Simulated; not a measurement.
# TiTeSe (P3m1): band structure with PBEsol

Aim: the band structure of TiTeSe with PBEsol.

All numbers are computed with an electronic-structure code; they aren't measurements. Logs are shortened: lines on timing, memory, paths and dates and some standing lists are left out, and cuts for length are marked.

### 1 Starting point

Symmetry: P3m1, No. 156, trigonal system. Conventional cell: a = 3.685 Å, b = 3.685 Å, c = 6.635 Å, α = 90.00°, β = 90.00°, γ = 120.00°. Te (site symmetry 3m) has 3 Ti at 2.79 Å as nearest neighbours. Around Se (site symmetry 3m) lie 3 Ti at 2.54 Å. Around Ti (site symmetry 3m) lie 3 Se at 2.54 Å and 3 Te at 2.79 Å.

The cell comes from a database or a generator and needn't be the stable form of this composition.

### 2 Band structure, PBEsol

input.yaml reads:

```yaml
crystal:
  lattice:
    - [3.6851279116, 0.0, 0.0]
    - [-1.8425639558, 3.1914143876, 0.0]
    - [0.0, 0.0, 6.6347506049]
  atoms:
    - { symbol: Te, position: [0.6666666667, 0.3333333333, 0.25166794] }
    - { symbol: Se, position: [0.3333333333, 0.6666666667, 0.76961768] }
    - { symbol: Ti, position: [0.0, 0.0, 0.97871539] }
hamiltonian:
  xc: pbesol
  pseudopotentials: { kind: paw }
kpoints:
  mp_grid: { grid: [8, 8, 4] }
  band_path:
    path:
      - [[0.0, 0.0, 0.0], [0.5, 0.0, 0.0], [0.3333333333, 0.3333333333, 0.0], [0.0, 0.0, 0.0], [0.0, 0.0, 0.5], [0.5, 0.0, 0.5], [0.3333333333, 0.3333333333, 0.5], [0.0, 0.0, 0.5]]
      - [[0.5, 0.0, 0.5], [0.5, 0.0, 0.0]]
      - [[0.3333333333, 0.3333333333, 0.0], [0.3333333333, 0.3333333333, 0.5]]
    npoints: 14
scf:
  occupations: { method: fermi_dirac, width: 0.05 }
  n_extra_bands: 7
output:
  forces: true
  stress: true
  eigenvalues: true
  fatbands: true
```

Potentials or basis: built-in PAW.

Run with:

```
> dft run input.yaml --threads 2 --pin off --max-ram 5632MiB --backend cpu --events-out ev --progress --plain --runs-dir out
```

The program printed:

```text
Warning: RAYON_NUM_THREADS=2 ignored (pool sized by the plan → 2); use --threads N
scf.n_extra_bands = 7 over 22 filled bands (N_el = 44.0): the run solves 29 bands
Engine: dft, aarch64-unknown-linux-gnu
Pseudopotentials: kind: paw
Pseudopotential: Te, paw, valence charge 16, recommended cutoff 420 eV (normal), Te.paw
Pseudopotential: Se, paw, valence charge 16, recommended cutoff 420 eV (normal), Se.paw
Pseudopotential: Ti, paw, valence charge 12, recommended cutoff 420 eV (normal), Ti.paw
Functional definition: PBEsol
  exchange = pbesol_x
  correlation = pbesol_c
Crystal: 3 atoms, lattice volume = 78.030 Å³
Basis set: ecut = 420 eV, 1535 PW (Γ), exchange–correlation on 50×50×90 points (8 copies of the dense FFT grid, shifted against one another)
Bands: 29, of which v1, the nominal top of the filled ones, is band 22 counted from 1 (21 counted from 0)
Symmetry: 6 space group operations
Space group: P3m1 (ITA 156), of the structure as read, at distance tolerance 4.3e-5 Å
k-points: 35 of 256 (time reversal used)
Non-local potential: Te, projectors of the file, l = 0: 2, l = 1: 2, l = 2: 2, l = 3: 2
Non-local potential: Se, projectors of the file, l = 0: 2, l = 1: 2, l = 2: 3, l = 3: 1
Non-local potential: Ti, projectors of the file, l = 0: 3, l = 1: 2, l = 2: 3, l = 3: 1
PAW form: soft (Blöchl's): semilocal exchange-correlation on the pseudo side does not see the compensation charge
PAW frozen core: Te, regenerated for the run's functional, and the local potential with it (the file was generated under x = pbe(κ = 0.804, μ = 0.2195149727645171), c = pbe(β = 0.06672455060314922))
PAW frozen core: Se, regenerated for the run's functional, and the local potential with it (the file was generated under x = pbe(κ = 0.804, μ = 0.2195149727645171), c = pbe(β = 0.06672455060314922))
PAW frozen core: Ti, regenerated for the run's functional, and the local potential with it (the file was generated under x = pbe(κ = 0.804, μ = 0.2195149727645171), c = pbe(β = 0.06672455060314922))
PAW one-centre angular grid: Te, 590 points (default); XC on 64 Gauss nodes
PAW one-centre angular grid: Se, 590 points (default); XC on 64 Gauss nodes
PAW one-centre angular grid: Ti, 590 points (default); XC on 64 Gauss nodes
Initial density: superposition of atomic densities (neutral atoms: chi_scale 0, normalization atom), corrected by the library's trained network
Initial wavefunctions: pseudopotential atomic-orbital guess
Functional: x = pbesol(κ = 0.804, μ = 0.12345679012345678), c = pbesol(β = 0.046)
SCF iter   1: F=—  HF=-14802.384959 eV  |F-HF|=—  |Δ(HF+E_count)|=         —  Δρ=5.23e-3  dr2=3.40e-2  ethr=1.77e-3  ⟨swp⟩=6.2  Hψ=4592  notcnv=0
preconditioner: auto → LDOS  [metal: Δε(μ)=0.087 eV  Ē_g=7.942 eV  σ=0.050 eV  W_gap=0.40  n_scr=22 (ndim 8)  ℏωp=16.8 eV  f_vac=0.066  D(μ)=1.03/eV (n_scr^D=2)  β→1.0]
SCF iter   2: F=—  HF=-14802.389371 eV  |F-HF|=—  |Δ(HF+E_count)|=   4.41e-3  Δρ=7.12e-3  dr2=8.41e-2  ethr=7.72e-5  ⟨swp⟩=2.4  Hψ=2025  notcnv=0  defer=19
SCF iter   3: F=—  HF=-14802.378848 eV  |F-HF|=—  |Δ(HF+E_count)|=   1.05e-2  Δρ=1.37e-3  dr2=4.81e-3  ethr=7.72e-5  ⟨swp⟩=2.1  Hψ=1431  notcnv=0  defer=19
SCF iter   4: F=—  HF=-14802.378338 eV  |F-HF|=—  |Δ(HF+E_count)|=   5.10e-4  Δρ=2.89e-4  dr2=1.27e-4  ethr=1.09e-5  ⟨swp⟩=2.0  Hψ=1115  notcnv=0  defer=19
SCF iter   5: F=—  HF=-14802.378301 eV  |F-HF|=—  |Δ(HF+E_count)|=   3.68e-5  Δρ=6.66e-5  dr2=4.00e-6  ethr=2.88e-7  ⟨swp⟩=2.0  Hψ=1554  notcnv=0  defer=19
SCF iter   6: F=—  HF=-14802.378317 eV  |F-HF|=—  |Δ(HF+E_count)|=   1.59e-5  Δρ=1.59e-5  dr2=1.37e-7  ethr=9.10e-9  ⟨swp⟩=2.1  Hψ=1601  notcnv=0  defer=19
SCF iter   7: F=-14802.378317 eV  HF=-14802.378317 eV  |F-HF|=1.06e-8  |Δ(HF+E_count)|=   6.76e-8  Δρ=5.42e-6  dr2=2.07e-8  ethr=2.27e-10  ⟨swp⟩=7.9  Hψ=4345  notcnv=0
SCF 1 converged in 7 iterations: F = -14802.378317 eV  dr2 = 2.07e-8
NSCF: frozen V_eff on 129 k-points
SCF converged after 7 iterations
Free energy (F): -14802.378317 eV
Harris-Foulkes:  -14802.378317 eV  (|F-HF|=1.06e-8)
Internal energy: -14802.368790 eV  (E = F + TS)
E sigma→0 (E₀):  -14802.373554 eV
Entropy (-TS):   -0.009527 eV (-3.176 meV/atom)
Fermi energy:    8.870582 eV
--- Per-component energies (eV) ---
  E_band       = -843.208450
  E_kinetic    = 570.545046
  E_local      = -5120.948346  (includes V_loc(G=0)·N_el)
  E_nonlocal   = -891.861200
  E_hartree    = 2627.489744
  E_xc         = -323.623842
  E_vxc        = -324.046050  (∫ρ·V_xc dr)
  E_paw        = -7474.456292  (= ΣΔE_a)
  E_vpaw       = -331.878762  (= ΣTr[D̂ρ^β])
  E_aug_tail   = -0.000667  (compensation charges beyond the density's cutoff)
  E_ewald      = -4191.035883
  E_core_change = 1.522650  (= ΣΔE_core)
  E_smearing   = -0.009527  (= −TS)
  E_closure    = 0.000000  (closes the sum)
  Σ components = -14802.378317   (vs F -14802.378317, Δ=0.00e0)
--- Forces (eV/Å), atoms counted from 1 ---
  atom   1  Te     0.00000000     0.00000000    -0.00863105
  atom   2  Se     0.00000000    -0.00000000     0.10291739
  atom   3  Ti     0.00000000    -0.00000000    -0.09422489
  max |Σ_I F_I| component: 6.14e-5 eV/Å
--- Stress (GPa, compression-positive) ---
       -3.263898       0.000000       0.000000
        0.000000      -3.263898      -0.000000
       -0.000000      -0.000000      -1.445150
  P = ⅓ Tr σ = -2.6576 GPa (-26.576 kbar)
--- Band table (eV; the first three rows and the last of 35) ---
  k-point 0: bands = ["-48.4879", "-38.6111", "-38.6111", "-38.6057", "-38.6023", "-38.6023", "-27.4825", "-27.4825", "-27.4296", "-27.4296", "-27.4090", "-24.8313", "-24.8313", "-24.8070", "-4.5775", "-2.6388", "3.8824", "6.5295", "6.5295", "8.3895", "9.2217", "9.2217", "9.7112", "9.7828", "9.7828", "12.2164", "12.2164", "13.3837", "14.9269"]
  k-point 1: bands = ["-48.4879", "-38.6111", "-38.6111", "-38.6057", "-38.6023", "-38.6023", "-27.4825", "-27.4825", "-27.4296", "-27.4296", "-27.4090", "-24.8313", "-24.8313", "-24.8071", "-4.5366", "-2.7356", "4.3084", "6.5389", "6.5389", "7.4856", "9.2185", "9.2185", "9.7257", "9.7257", "9.8904", "12.3087", "12.3087", "13.8346", "15.4263"]
  k-point 2: bands = ["-48.4879", "-38.6111", "-38.6111", "-38.6057", "-38.6023", "-38.6023", "-27.4825", "-27.4825", "-27.4296", "-27.4296", "-27.4090", "-24.8313", "-24.8313", "-24.8071", "-4.4921", "-2.8336", "4.9951", "6.4800", "6.5484", "6.5484", "9.2154", "9.2154", "9.6712", "9.6712", "9.9664", "12.4002", "12.4002", "14.1725", "16.0679"]
  k-point 34: bands = ["-48.4835", "-38.6111", "-38.6105", "-38.6051", "-38.6020", "-38.6018", "-27.4783", "-27.4733", "-27.4346", "-27.4327", "-27.4025", "-24.8807", "-24.8636", "-24.7872", "-3.5931", "-1.3176", "4.4235", "4.7686", "5.4491", "6.0159", "6.8605", "7.0432", "9.5850", "9.9882", "10.0401", "11.3419", "12.2746", "14.4429", "15.0306"]
```

It took 23 s on 2 threads of Arm Neoverse N1, shared host; peak memory 0.43 GiB.

What came out:

```yaml
Free_energy: -14802.3783 eV
Pressure: -2.7 GPa
Largest_force: 0.103 eV/Å
Band_gap_on_the_k_mesh: none (metal or under the smearing width)
```

Forces on the atoms (eV/Å):
```
Te   0.000  0.000 -0.009
Se   0.000  0.000  0.103
Ti   0.000  0.000 -0.094
```

Stress tensor (GPa, compression positive):
```
-3.26  0.00  0.00
 0.00 -3.26  0.00
 0.00  0.00 -1.45
```

Levels at the corners of the path, in eV from the Fermi level:
| point | band 18 | band 19 | band 20 | band 21 | band 22 | band 23 | band 24 | band 25 | band 26 | band 27 |
| --- | --- | --- | --- | --- | --- | --- | --- | --- | --- | --- |
| Γ | -2.34 | -2.34 | -0.48 | 0.35 | 0.35 | 0.84 | 0.91 | 0.91 | 3.35 | 3.35 |
| M | -3.90 | -2.77 | -2.40 | -2.22 | -0.94 | 0.10 | 1.14 | 1.43 | 2.76 | 3.30 |
| K | -3.99 | -3.69 | -2.57 | -2.53 | -2.13 | 0.91 | 1.21 | 1.41 | 2.10 | 2.63 |
| Γ | -2.34 | -2.34 | -0.48 | 0.35 | 0.35 | 0.84 | 0.91 | 0.91 | 3.35 | 3.35 |
| A | -2.39 | -2.32 | -2.32 | 0.34 | 0.34 | 0.80 | 0.80 | 1.10 | 3.53 | 3.53 |
| L | -4.35 | -2.55 | -2.46 | -1.45 | -0.78 | -0.06 | 1.14 | 1.40 | 2.97 | 3.35 |
| H | -4.00 | -3.90 | -2.99 | -2.00 | -1.91 | 0.89 | 1.04 | 1.08 | 2.54 | 3.38 |
| A | -2.39 | -2.32 | -2.32 | 0.34 | 0.34 | 0.80 | 0.80 | 1.10 | 3.53 | 3.53 |
| L | -4.35 | -2.55 | -2.46 | -1.45 | -0.78 | -0.06 | 1.14 | 1.40 | 2.97 | 3.35 |
| M | -3.90 | -2.77 | -2.40 | -2.22 | -0.94 | 0.10 | 1.14 | 1.43 | 2.76 | 3.30 |
| K | -3.99 | -3.69 | -2.57 | -2.53 | -2.13 | 0.91 | 1.21 | 1.41 | 2.10 | 2.63 |
| H | -4.00 | -3.90 | -2.99 | -2.00 | -1.91 | 0.89 | 1.04 | 1.08 | 2.54 | 3.38 |

Caveat: spin-orbit coupling is left out, which moves the levels of the heavy elements; this functional lacks dispersion, which binds the layers, so the pressure and a relaxed spacing across them are unreliable; the PAW data sets come from PBE, with cores solved anew for the run's functional, which leaves a small shift of forces and pressure.

### 3 For comparison

An earlier run on the cell as given: functional PBEsol; potentials or basis built-in PAW; cutoff 420 eV (not typed: the program's choice for these potentials); k mesh 8 × 8 × 4; occupations fermi-dirac, width 0.05 eV; no spin polarisation.

* Pressure: -2.7 GPa
* Largest force: 0.103 eV/Å
* Band gap on the k mesh: none (metal or under the smearing width)
